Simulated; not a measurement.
The cell is GaAgTeSe (I2_12_12_1) from a database of computed structures; cell and atoms were relaxed with r2SCAN. Space group I2_12_12_1 (No. 24), orthorhombic; conventional cell a = 6.099 Å, b = 6.309 Å, c = 11.519 Å, 27.70 Å³ an atom. Ga has 2 Se at 2.45 Å and 2 Te at 2.62 Å; Ag has 2 Se at 2.69 Å and 2 Te at 2.77 Å; Te has 2 Ga at 2.62 Å and 2 Ag at 2.77 Å; Se has 2 Ga at 2.45 Å and 2 Ag at 2.69 Å.

```yaml
crystal:
  lattice:
    - [-3.04932, 3.15461, 5.75937]
    - [3.04932, -3.15461, 5.75937]
    - [3.04932, 3.15461, -5.75937]
  atoms:
    - { symbol: Ga, position: [0.13142, 0.38142, 0.75000] }
    - { symbol: Ga, position: [0.36858, 0.11858, 0.25000] }
    - { symbol: Ag, position: [0.63972, 0.88972, 0.75000] }
    - { symbol: Ag, position: [0.86028, 0.61028, 0.25000] }
    - { symbol: Te, position: [0.25000, 0.01399, 0.76399] }
    - { symbol: Te, position: [0.75000, 0.48601, 0.73601] }
    - { symbol: Se, position: [0.46199, 0.75000, 0.21199] }
    - { symbol: Se, position: [0.03801, 0.25000, 0.28801] }
```

4 runs of the program on this cell differ in the functional (and in the settings that go with it). Levels are in eV from each run's valence top; v1 is the last filled band, c1 the first empty one.

Run A, mean stress 0.0 GPa (compression positive):

| point | v4 | v3 | v2 | v1 | c1 | c2 |
| --- | --- | --- | --- | --- | --- | --- |
| Γ | -1.75 | -0.23 | -0.06 | 0.00 | 0.79 | 2.61 |
| X | -1.43 | -1.39 | -1.06 | -0.42 | 2.28 | 2.35 |
| F₂ | -1.83 | -1.21 | -0.55 | -0.46 | 2.33 | 2.65 |
| Y₀ | -1.76 | -1.35 | -0.88 | -0.24 | 2.34 | 2.74 |

Run B, mean stress +0.3 GPa (compression positive):

| point | v4 | v3 | v2 | v1 | c1 | c2 |
| --- | --- | --- | --- | --- | --- | --- |
| Γ | -1.86 | -0.21 | -0.04 | 0.00 | 1.28 | 3.09 |
| X | -1.64 | -1.50 | -1.10 | -0.45 | 2.83 | 2.93 |
| F₂ | -1.94 | -1.29 | -0.58 | -0.52 | 2.90 | 3.25 |
| Y₀ | -1.85 | -1.46 | -0.94 | -0.28 | 2.90 | 3.37 |

Run C, mean stress +0.2 GPa (compression positive):

| point | v4 | v3 | v2 | v1 | c1 | c2 |
| --- | --- | --- | --- | --- | --- | --- |
| Γ | -1.91 | -0.22 | -0.04 | 0.00 | 1.88 | 3.74 |
| X | -1.69 | -1.55 | -1.13 | -0.47 | 3.49 | 3.60 |
| F₂ | -1.98 | -1.34 | -0.61 | -0.55 | 3.56 | 3.92 |
| Y₀ | -1.90 | -1.50 | -0.97 | -0.30 | 3.57 | 4.05 |

Run D, mean stress +1.6 GPa (compression positive):

| point | v4 | v3 | v2 | v1 | c1 | c2 |
| --- | --- | --- | --- | --- | --- | --- |
| Γ | -1.73 | -0.23 | -0.07 | 0.00 | 0.34 | 2.32 |
| X | -1.44 | -1.36 | -1.06 | -0.42 | 2.01 | 2.07 |
| F₂ | -1.78 | -1.20 | -0.55 | -0.47 | 2.05 | 2.30 |
| Y₀ | -1.74 | -1.33 | -0.88 | -0.24 | 2.05 | 2.40 |

**Question.** Match the runs to PBE, r2SCAN, HSE06, PBE0.

**Answer.** A is r2SCAN, B is HSE06, C is PBE0, D is PBE. In order of the gap: PBE 0.34, r2SCAN 0.79, HSE06 1.28, PBE0 1.88 eV.

Spin-unpolarised throughout; all numbers are computed.

No spin-orbit coupling is included; it can move band edges with weight on the heavy atoms by tenths of an eV.

The program warns that its thresholds are loose for a hybrid's stress.

Wall time of the runs with 8 atoms in the input: PBE band structure, 47 s; r2SCAN single point, 54 s; PBE relaxation, 2.1 min; r2SCAN relaxation, 4.4 min; HSE06 single point, 7.9 min; PBE0 single point, 8 min. They ran on 4 threads of Arm Neoverse V1. Launch command: `dft run input.yaml --threads 4 --pin off --max-ram 5529MiB --backend cpu --events-out ev --progress --plain --runs-dir out`. The times give a sense of scale, and aren't a controlled comparison. The hosts were shared with other jobs. The program was a development build.
